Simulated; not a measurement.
# GdSi2Rh2 (I4/mmm): further runs, part 2 of 2

The steps go on from the part before.

### Step 4. Relaxation of cell and atoms, RPBE+D4, collinear spin, ferromagnetic start

The input, input.yaml:

```yaml
crystal:
  lattice:
    - [-2.02712119, 2.02712119, 5.00636848]
    - [2.02712119, -2.02712119, 5.00636848]
    - [2.02712119, 2.02712119, -5.00636848]
  atoms:
    - { symbol: Gd, position: [0.0, 0.0, 0.0], spin: 7.0 }
    - { symbol: Rh, position: [0.25, 0.75, 0.5], spin: 0.6 }
    - { symbol: Rh, position: [0.75, 0.25, 0.5], spin: 0.6 }
    - { symbol: Si, position: [0.37686628, 0.37686628, 0.0] }
    - { symbol: Si, position: [0.62313372, 0.62313372, 0.0] }
hamiltonian:
  xc: rpbe
  pseudopotentials: { kind: paw }
  dispersion: d4
magnetization:
  spin_polarized: true
kpoints:
  mp_grid: { grid: [9, 9, 9] }
scf:
  occupations: { method: fermi_dirac, width: 0.05 }
output:
  forces: true
  stress: true
relax:
  f_tol: 0.01
  max_steps: 40
  cell: { stress_tol: 0.05 }
```

Potentials or basis: built-in PAW.

Started as:

```bash
$ dft run input.yaml --threads 2 --pin off --max-ram 5632MiB --backend cpu --events-out ev --progress --plain --runs-dir out
```

The log of the run:

```text
Warning: RAYON_NUM_THREADS=2 ignored (pool sized by the plan → 2); use --threads N
basis.fft_grid_basis auto: the FFT boxes are laid along the combinations [[1, 0, 1], [0, 1, 1], [0, 0, 1]] of the cell's own vectors, 4.054, 4.054 and 5.769 Å long. The dense box has 30×30×40 points. Along the cell's own vectors, as sized, it would have 40×40×40, 1.78 times as many. Of the 16 symmetry operations that the crystal satisfies within crystal.symmetry.tolerance (time reversal apart; of a slab, those that keep its plane) the dense box along the cell's own vectors carries 16, and the one as laid loses 12 of those. basis.fft_grid_basis: typed keeps the cell's own vectors: state it where this run's energies or levels are differenced outside the engine with another run's, or held beside a run that keeps those vectors.
Engine: dft, x86_64-unknown-linux-gnu
Pseudopotentials: kind: paw
Pseudopotential: Gd, paw, valence charge 18, recommended cutoff 420 eV (normal), Gd.paw
Pseudopotential: Rh, paw, valence charge 17, recommended cutoff 420 eV (normal), Rh.paw
Pseudopotential: Si, paw, valence charge 4, recommended cutoff 420 eV (normal), Si.paw
Functional definition: RPBE
  parameter kappa = 0.804
  parameter beta = 0.06672455060314922
  exchange = rpbe_x(kappa = kappa, mu = beta*pi^2/3)
  correlation = pbe_c(beta = beta)
Crystal: 5 atoms, lattice volume = 82.289 Å³
Basis set: ecut = 420 eV, 1629 PW (Γ), FFT grids on a1+a3, a2+a3, a3, exchange–correlation on 60×60×80 points (8 copies of the dense FFT grid, shifted against one another)
Bands: 41, of which v1, the nominal top of the filled ones, is band 30 counted from 1 (29 counted from 0)
Symmetry: 16 space group operations
Space group: I4/mmm (ITA 139), of the structure as read, at distance tolerance 4.3e-5 Å
Magnetic group: BNS 139.531 (UNI 1191), of the structure as read, at distance tolerance 4.3e-5 Å
k-points: 75 of 729
Non-local potential: Gd, projectors of the file, l = 0: 3, l = 1: 2, l = 2: 2, l = 3: 3
Non-local potential: Rh, projectors of the file, l = 0: 3, l = 1: 2, l = 2: 2, l = 3: 1
Non-local potential: Si, projectors of the file, l = 0: 2, l = 1: 2, l = 2: 2
PAW form: soft (Blöchl's): semilocal exchange-correlation on the pseudo side does not see the compensation charge
PAW frozen core: Gd, regenerated for the run's functional, and the local potential with it (the file was generated under x = pbe(κ = 0.804, μ = 0.2195149727645171), c = pbe(β = 0.06672455060314922))
PAW frozen core: Rh, regenerated for the run's functional, and the local potential with it (the file was generated under x = pbe(κ = 0.804, μ = 0.2195149727645171), c = pbe(β = 0.06672455060314922))
PAW frozen core: Si, regenerated for the run's functional, and the local potential with it (the file was generated under x = pbe(κ = 0.804, μ = 0.2195149727645171), c = pbe(β = 0.06672455060314922))
PAW one-centre angular grid: Gd, 590 points (default); XC on 64 Gauss nodes
PAW one-centre angular grid: Rh, 590 points (default); XC on 64 Gauss nodes
PAW one-centre angular grid: Si, 110 points (default); XC on 64 Gauss nodes
Initial density: superposition of atomic densities (chi_scale 0.1, normalization cell, long waves kept (reshape's long-wave potential 0.00 eV rms))
Starting moments: Σ|m| = 8.2 μB on 3 of 5 sites
Initial wavefunctions: pseudopotential atomic-orbital guess
Functional: x = rpbe, c = pbe(β = 0.06672455060314922)
[... 103 lines left out ...]
SCF converged after 10 iterations
Magnetization: 7.1218 μB (33.5609 up, 26.4391 down)
Absolute magnetization: 7.1668 μB (∫|ρ↑−ρ↓|, with the PAW one-centre terms)
Spin contamination: 0.0408 ħ² per cell (⟨S²⟩ above its minimum at these occupations)
Per-site moments (μB) at R_I (Å): [(6.976819176748632, 1.2703764951181502), (0.01752550323360687, 0.9815182313429884), (0.017525503233606937, 0.9815182313429884), (-0.0035406087400703147, 0.9815182313429884), (-0.0035406087400701534, 0.9815182313429893)]
Free energy (F): -23452.468394 eV
Harris-Foulkes:  -23452.468394 eV  (|F-HF|=1.09e-11)
Internal energy: -23452.452277 eV  (E = F + TS)
E sigma→0 (E₀):  -23452.460336 eV
Entropy (-TS):   -0.016117 eV (-3.223 meV/atom)
Fermi energy:    16.756097 eV
--- Per-component energies (eV) ---
  E_band       = -228.251084
  E_kinetic    = 1646.448927
  E_local      = -6367.343929  (includes V_loc(G=0)·N_el)
  E_nonlocal   = 1042.053969
  E_hartree    = 2506.344466
  E_xc         = -796.433298
  E_vxc        = -913.974378  (∫ρ·V_xc dr)
  E_paw        = -14679.498653  (= ΣΔE_a)
  E_vpaw       = -648.126525  (= ΣTr[D̂ρ^β])
  E_aug_tail   = 0.001930  (compensation charges beyond the density's cutoff)
  E_ewald      = -6798.176918
  E_disp       = -5.457725  (pairwise vdW)
  E_core_change = -0.391046  (= ΣΔE_core)
  E_smearing   = -0.016117  (= −TS)
  E_closure    = 0.000000  (closes the sum)
  Σ components = -23452.468394   (vs F -23452.468394, Δ=0.00e0)
--- Forces (eV/Å), atoms counted from 1 ---
  atom   1  Gd     0.00000000     0.00000000     0.00000000
  atom   2  Rh     0.00000000    -0.00000000     0.00000000
  atom   3  Rh    -0.00000000    -0.00000000     0.00000000
  atom   4  Si    -0.00000000    -0.00000000     0.00328927
  atom   5  Si     0.00000000    -0.00000000    -0.00328927
  max |Σ_I F_I| component: 1.56e-17 eV/Å
--- Stress (GPa, compression-positive) ---
       -0.003734      -0.000000       0.000000
       -0.000000      -0.003734       0.000000
        0.000000       0.000000       0.003819
  P = ⅓ Tr σ = -0.0012 GPa (-0.012 kbar)
--- Relaxed structure (5 steps of the walk, 4 accepted, 1 SCFs on fresh bases) ---
  F+E_penalty+E_count = -23452.46839415 eV   max|allowed force component| = 3.289e-3 eV/Å   (the final SCF, on the basis selected at the relaxed cell)
  cell:  # Å, volume = 79.7544 Å³
    - [-2.0063343532742253, 2.0063343532742253, 4.95322493845809]
    - [2.0063343532742253, -2.0063343532742253, 4.95322493845809]
    - [2.0063343532742253, 2.0063343532742253, -4.95322493845809]
  atoms:
    - { symbol: Gd, position: [3.0319043585056007e-19, 3.0319043585056007e-19, 6.865821926382155e-36] }
    - { symbol: Rh, position: [0.24999999999999994, 0.75, 0.5] }
    - { symbol: Rh, position: [0.75, 0.24999999999999994, 0.5] }
    - { symbol: Si, position: [0.37912782307794096, 0.37912782307794096, -4.145314228828762e-35] }
    - { symbol: Si, position: [0.6208721769220586, 0.6208721769220586, -5.45278730561632e-35] }
```

It took 80 s on 2 threads of Intel Xeon Platinum 8488C (Sapphire Rapids), shared host; peak memory 0.72 GiB.

Results:

| Quantity | Value |
| --- | --- |
| Free energy | -23452.4684 eV |
| Relaxed volume | 15.95 Å³/atom |
| Relaxed cell | a = 5.708 Å, b = 5.708 Å, c = 5.708 Å, α = 138.85°, β = 138.85°, γ = 59.61° |
| Space group after relaxing (to 0.05 Å) | I4/mmm (No. 139) |
| Energy gained by relaxing | 8.5 meV/atom |
| Ionic steps | 5 |
| Pressure after relaxing | 0.0 GPa |
| Largest force after relaxing | 0.003 eV/Å |
| Net moment | 7.12 μB per cell |
| Absolute moment | 7.17 μB per cell |
| Site moments | Gd +6.98; Rh +0.02; Si -0.00 μB |

Forces in eV/Å, atoms in the order of the input:
```
Gd   0.000  0.000  0.000
Rh   0.000  0.000  0.000
Rh   0.000  0.000  0.000
Si   0.000  0.000  0.003
Si   0.000  0.000 -0.003
```

The path:
```
step  energy change (eV)  largest force (eV/Å)  volume (Å³)
   1              0.0000                0.2412        82.29
   2             -0.0368                0.0032        79.05
   3             -0.0435                0.0626        79.77
   4             -0.0437                0.0029        79.75
   5             -0.0425                0.0033        79.75
```

Final structure:
```yaml
crystal:
  lattice:
    - [-2.00633, 2.00633, 4.95322]
    - [2.00633, -2.00633, 4.95322]
    - [2.00633, 2.00633, -4.95322]
  atoms:
    - { symbol: Gd, position: [0.00000, 0.00000, 0.00000] }
    - { symbol: Rh, position: [0.25000, 0.75000, 0.50000] }
    - { symbol: Rh, position: [0.75000, 0.25000, 0.50000] }
    - { symbol: Si, position: [0.37913, 0.37913, 0.00000] }
    - { symbol: Si, position: [0.62087, 0.62087, 0.00000] }
```

Caveat: the plane-wave basis is chosen anew once the cell has moved, so the energies of steps on either side of that aren't comparable; spin-orbit coupling is left out, which moves the levels of the heavy elements; without U or exact exchange the f levels are misplaced, which can shift volumes; the PAW data sets come from PBE, with cores solved anew for the run's functional, which leaves a small shift of forces and pressure. The state reached can hang on the start; a lower one may exist.

### Step 5. Overview

```csv
level,pressure (GPa),moment (μB),relaxed volume (Å³/atom)
LDA,0.0,7.10,15.78
RPBE+D3(BJ),0.0,7.06,13.96
RPBE+D4,0.0,7.12,15.95
```

Alike in all rows: task relaxation of cell and atoms; potentials or basis built-in PAW; spin collinear, ferromagnetic start; cell relaxed; k mesh 9 × 9 × 9; cutoff (eV) 420; smearing fermi-dirac 0.05 eV.

Caveats: the plane-wave basis is chosen anew once the cell has moved, so the energies of steps on either side of that aren't comparable; spin-orbit coupling is left out, which moves the levels of the heavy elements; without U or exact exchange the f levels are misplaced, which can shift volumes; the PAW data sets come from PBE, with cores solved anew for the run's functional, which leaves a small shift of forces and pressure; the electronic state changed during the relaxation (some runs); the volume moved by over 15 % (some runs).

Absolute energies hang on the potentials; compare differences alone.
